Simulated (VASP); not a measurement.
# Can a plain input be trusted? Elastic tensor, 5 materials

Plain means here: program defaults, k mesh 4x4x4. The error is the difference from a run with the tightest settings of the same material. Wanted: bulk modulus within 1.5 %; shear modulus within 3 %; lowest eigenvalue of the elastic tensor within 5 %.

| Material | Functional | Bulk modulus: error | Shear modulus: error | Lowest eigenvalue of the elastic tensor: error | Worst error over its tolerance |
|---|---|---|---|---|---|
| ZnSe (F-43m) | PBE | 15 % | 18 % | 21 % | 10 |
| PbTe (Fm-3m) | PBEsol | 22 % | 30 % | 42 % | 15 |
| Si (Fd-3m) | PBE | 2.5 % | 2.5 % | 2.4 % | 1.7 |
| InP (F-43m) | LDA | 5.6 % | 0.53 % | 1.7 % | 3.8 |
| BeTe (F-43m) | PBE | 1.9 % | 3.5 % | 4 % | 1.3 |

5 of the 5 plain inputs miss the tolerance; the largest miss is PbTe (Fm-3m), at 15 times it.

## A tuned input: PbTe (Fm-3m), elastic tensor

PBEsol, elastic tensor by finite differences; PAW potentials Pb_d, Te (PBE set).

INCAR:
```
ALGO = Normal
EDIFF = 1E-7
ENCUT = 430
GGA = PS
IBRION = 6
ISIF = 3
ISMEAR = 0
KPAR = 2
LASPH = True
LCHARG = False
LREAL = False
LWAVE = False
NELM = 120
NFREE = 2
NSW = 1
POTIM = 0.015
PREC = Normal
SIGMA = 0.02
```

KPOINTS:
```
Automatic mesh
0
Gamma
  8 8 8
  0 0 0
```

POSCAR:
```
TePb
1.0
    0.0000000000      3.2219316455      3.2219316455
    3.2219316455      0.0000000000      3.2219316455
    3.2219316455      3.2219316455      0.0000000000
Pb Te
1 1
Direct
    0.0000000000      0.0000000000      0.0000000000
    0.5000000000      0.5000000000      0.5000000000
```

Commands:
```
cat potpaw_PBE.64/Pb_d/POTCAR potpaw_PBE.64/Te/POTCAR > POTCAR
mpirun -np 2 vasp_std > vasp.out
```

Wall time of the runs with 2 atoms in the input: PBE relaxation (3 runs), 13 to 26 min each; PBEsol relaxation, 34 min; LDA relaxation, 73 min. They ran on 2 MPI ranks of various AMD EPYC and Intel Xeon processors. The times give a sense of scale, and aren't a controlled comparison. The hosts were shared with other jobs.
